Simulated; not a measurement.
**Rb3Bi**

```
Rb Bi
1.0
     0.00000    4.50836    4.50836
     4.50836    0.00000    4.50836
     4.50836    4.50836    0.00000
Rb Bi
3 1
Direct
  0.75000 0.75000 0.75000
  0.50000 0.50000 0.50000
  0.25000 0.25000 0.25000
  0.00000 0.00000 0.00000
```

Atoms are numbered in the order listed.

The cell is the one relaxed in the Materials Project (mp-23304), not relaxed further here; entries there can be hypothetical.

No spin–orbit coupling, which matters for the heavy atoms here.

Methods: DFT, r2SCAN, all-electron LAPW, scalar-relativistic; DFT, r2SCAN, PAW with the program's default frozen-core files, scalar-relativistic.

For LAPW: a Γ-centred 8×8×8 k mesh, Fermi–Dirac smearing of 0.05 eV, basis error target 1 meV/atom, no spin polarisation. PAW takes a cutoff of 500 eV at this cell (files made with PBE, cores remade for this functional). The runs share mesh, smearing and spin set-up. Values come from LAPW unless marked.

| Property | Result |
| --- | --- |
| Band gap | 0.54 eV, indirect from X (0.5, 0, 0.5) to Γ |
| Smallest direct gap on the path | 0.66 eV |
| Löwdin charges (with 0.25 e of the cell spilling out of the atomic basis, so their sizes and signs hang on that basis) | Rb1 0.61, Rb2 0.69, Bi4 -1.67 e |
| Bader charges (from the PAW run) | Rb1 +0.66, Rb2 +0.70, Bi4 -2.01 e |
| Volume per atom | 45.82 Å³ |
| Pressure at this cell | -0.06 GPa |

Time and hardware: of two timed runs behind this (inputs of 4 atoms), the shorter took 46 s of wall time and the longer 48 s, on one thread of Arm Neoverse V2. Launch command: `dft run input.yaml --threads 1 --pin off --max-ram 4096MiB --backend cpu --events-out ev --progress --plain --runs-dir out`. The hosts were shared, and the program was a development build.
